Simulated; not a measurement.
Relaxing SbPbBrO₂

The calculation used DFT PBE, scalar-relativistic, plane waves, PAW. Cutoff 420 eV, Γ-centred k mesh, Gaussian smearing, no spin polarisation in the final step.

This is the end of a relaxation of cell and atoms.

```xyz
10
Lattice="2.8742 -6.5442 0.0000 2.8742 6.5442 0.0000 0.0000 0.0000 5.5607" Properties=species:S:1:pos:R:3 pbc="T T T"
Sb    2.8742   -5.5640    1.3902
Sb    2.8742    5.5640    4.1706
Pb    2.8742   -1.4476    1.3902
Pb    2.8742    1.4476    4.1706
Br    2.8742    3.1840    1.3902
Br    2.8742   -3.1840    4.1706
O     1.2977    0.0000    0.0000
O     4.4506    0.0000    0.0000
O     4.4506    0.0000    2.7804
O     1.2977    0.0000    2.7804
```

Energies over the elements count from the elements' standard structures at the same level (O₂ as a molecule), with no empirical corrections.

**Question.** What space group does it have?

**Answer.** Cmcm (No. 63). Conventional cell: a = 5.748 Å, b = 13.088 Å, c = 5.561 Å. Sb is coordinated by 4 O at 2.14 Å; around Pb lie 4 O at 2.55 Å; Br is coordinated by 4 Pb at 3.28–3.45 Å and 4 Sb at 3.62–3.66 Å (next O at 3.82 Å); O is coordinated by 2 Sb at 2.14 Å (next Pb at 2.55 Å).

**Question.** How far does it lie from the elements in energy?

**Answer.** -1.211 eV/atom.

**Question.** Is it a metal?

**Answer.** No, the gap on the 6×6×6 mesh is 1.97 eV.

The final run used a 6×6×6 mesh on its 10-atom cell and 0.02 eV smearing. Spin–orbit coupling is left out.

Cost: 2 runs of about 1.5 core-minutes in all, on AMD EPYC 9R45 (Zen 5) (shared hosts).